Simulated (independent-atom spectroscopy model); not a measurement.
Simulated characterisation of Cs₂IrF₆

Density 5.62 g/cm³ (from a cell in the Crystallography Open Database); formula mass 572 g/mol; mass fractions Cs 46.5 %, Ir 33.6 %, F 19.9 %.

**Microprobe k-ratios.** k-ratios are calculated against notional pure-element standards by Monte Carlo with 8000 tracks; absorption is included, secondary fluorescence is not, and H to Be give no line. Absorption of lines under 1 keV comes from tables that are poor there, so their k-ratios are uncertain by tens of per cent; lines near an edge of the matrix are ill-defined too.

Beam 10 keV at normal incidence, take-off angle 40°.

```tsv
line	mass share (%)	k-ratio	k / mass fraction	escaping fraction	mean depth (nm)
Cs Lα	46.5	0.422	0.91	0.95	120
Ir Mα	33.6	0.268	0.80	0.81	160
F Kα	19.9	0.120	0.60	0.40	180
```

**Electron backscattering and penetration.** Monte Carlo simulation with 6000 electron tracks, free-atom Dirac elastic cross sections and the Joy-Luo stopping power; no straggling, secondaries or channelling.

Beam tilt 45° from the normal.

| beam (keV) | backscatter coefficient | mean exit energy / beam energy | depth holding 99 % of tracks (nm) | median deposition depth (nm) | radius holding 90 % of exits (nm) |
| --- | --- | --- | --- | --- | --- |
| 3 | 0.44 | 0.73 | 88 | 23 | 49 |
| 15 | 0.49 | 0.77 | 1000 | 270 | 570 |
| 25 | 0.49 | 0.77 | 2300 | 640 | 1300 |

Of two timed runs behind this (inputs of 9 atoms), the shorter took 0.4 s of wall time and the longer 1.1 s, on one thread of Intel Xeon at 2.6 GHz (Ice Lake). The hosts were shared with other jobs, which can slow a run.
